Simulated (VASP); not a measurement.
Write the native input for VASP 6.6.1 that does the following.

| Quantity | Value |
| --- | --- |
| Task | single point |
| Functional | PBE |
| Potentials or basis | VASP PAW PBE potentials, release 64 (Bi_d, Se) |
| Cutoff | 520 eV |
| k mesh | 7 × 7 × 7 |
| Occupations | methfessel-paxton, width 0.5 eV |
| Spin | no spin polarisation |
| Dipole correction | no |
| Further INCAR settings | ALGO = Fast; EDIFF = 1e-07; NBANDS = 18 |

The structure of BiSe lies in POSCAR:

```
BiSe
1.0
    0.0000000000      2.9950000000      2.9950000000
    2.9950000000      0.0000000000      2.9950000000
    2.9950000000      2.9950000000      0.0000000000
Bi Se
1 1
Direct
    0.0000000000      0.0000000000      0.0000000000
    0.5000000000      0.5000000000      0.5000000000
```

Measurements of this composition are mostly on another form, of space group No. 164.

One way to write it, as run:

INCAR

```
PREC = Accurate
ENCUT = 520
EDIFF = 1E-7
ISMEAR = 1
SIGMA = 0.5
LREAL = F
LASPH = T
NELM = 100
ALGO = Fast
ISIF = 2
LWAVE = F
LCHARG = T
GGA = PE
LELF = T
LVHAR = T
NBANDS = 18
```

KPOINTS

```
regular mesh
0
Gamma
  7 7 7
```

Potentials or basis: VASP PAW PBE potentials, release 64 (Bi_d, Se).

Run with:

```sh
$ cat potpaw_PBE.64/Bi_d/POTCAR potpaw_PBE.64/Se/POTCAR > POTCAR
$ mpirun -np 1 vasp_std > vasp.out
```

It gave:

* Pressure: 5.9 GPa
* Band gap on the k mesh: none (metal or under the smearing width)

Caveat: spin-orbit coupling is left out, which moves the levels of the heavy elements.

Wall time 36 s on 1 thread of AMD EPYC 7R13 Processor (Zen 3), on a shared host, peak memory 0.14 GiB.
